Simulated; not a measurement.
One structure, 3 elements: BN, BP, BAs

Plane-wave DFT with scalar-relativistic PAW potentials, cutoff 420 eV, Γ-centred meshes chosen by cell and gap, Gaussian smearing with energies taken to zero width. Every cell was relaxed (cell and atoms) in a run of its own, within the symmetry of its start. Functional: LDA.

All members share space group F-43m and the same sites; only the element on one set of sites changes (N, P, As). Members needn't be the stable form of their composition. Energies over the elements, where given, are against the elements' standard states in the same functional (H₂, N₂, O₂ and halogens uncorrected, Hg as a solid). The first member:

Space group F-43m (No. 216). a = 3.581 Å, b = 3.581 Å, c = 3.581 Å, α = 90.00°, β = 90.00°, γ = 90.00°
```csv
atom,site,symmetry,x,y,z
B,4a,-43m,0.0000,0.0000,0.0000
N,4c,-43m,0.2500,0.2500,0.2500
```

| compound | V (Å³/atom) | a (Å) | gap on mesh (eV) | energy over elements (eV/atom) |
| --- | --- | --- | --- | --- |
| BN | 5.74 | 3.581 | 4.39 | -1.559 |
| BAs | 13.24 | 4.732 | 1.10 | -0.042 |

Problem. Predict the member with P.

Solution. V (Å³/atom) 11.32, a (Å) 4.491, gap on mesh (eV) 1.15, energy over elements (eV/atom) -0.453. Interpolating linearly in period between N and As would give 9.49 Å³/atom (16.2 % too small) and a gap of 2.75 eV, with -0.801 eV/atom over the elements. Over the whole series the volume grows at each step down the group; the gap narrows; binding against the elements weakens. The p levels of the anion rise down the group and lift the valence band, the usual cause of such narrowing. Less electronegative, larger anions gain less from charge transfer and lattice energy, in line with the weaker binding.

Cost: 7 timed runs behind this (inputs of 2 to 12 atoms) took 0.66 to 25 s of wall time each (median 5.1 s), on 1 to 8 threads of Intel Xeon at 2.5 GHz (Skylake/Cascade Lake), where recorded. Launch command of the longest: `dft run input.yaml --threads 1 --pin off --max-ram 3072MiB --backend cpu --events-out ev --progress --plain --runs-dir out`. Some hosts were shared, so the times are rough. The program was a development build.
